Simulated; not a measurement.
Property card for SrHI

The calculation used DFT PBE+D3(BJ), scalar-relativistic, plane waves, PAW.

Plane waves to 420 eV, a k mesh through Γ of 6×6×4 on the computed 6-atom cell and Gaussian smearing (0.02 eV); no spin polarisation.

The structure is relaxed at this level of theory with its symmetry kept. Whether it is the stable form of this composition wasn't checked.

Space group P4/nmm:1 (No. 129). a = 4.296 Å, b = 4.296 Å, c = 8.173 Å, α = 90.00°, β = 90.00°, γ = 90.00°
```json
{"atom": "Sr", "site": "2c", "symmetry": "4mm", "x": "0.0000", "y": "0.5000", "z": "0.1563"}
{"atom": "H", "site": "2a", "symmetry": "-4m2", "x": "0.0000", "y": "0.0000", "z": "0.0000"}
{"atom": "I", "site": "2c", "symmetry": "4mm", "x": "0.0000", "y": "0.5000", "z": "0.6645"}
```

* Space group: P4/nmm (No. 129)
* Volume per atom: 25.14 Å³
* Kohn–Sham band gap: 3.10 eV
* Löwdin character of the top 1 eV of the valence band: I 5p 70 %, H 1s 26 %
* Bader charges (e): Sr (2 in the cell) 1.47, H (2 in the cell) -0.72, I (2 in the cell) -0.75

Spin-orbit coupling is left out, which matters for the bands of heavy elements.

Run time: the PBE+D3(BJ) single point behind this (6 atoms in its input) needed 69 s of wall time on one thread (processor not recorded). Command: `dft run input.yaml --threads 1 --pin off --max-ram 2560MiB --backend cpu --events-out ev --progress --plain --runs-dir out`. The program was a development build.
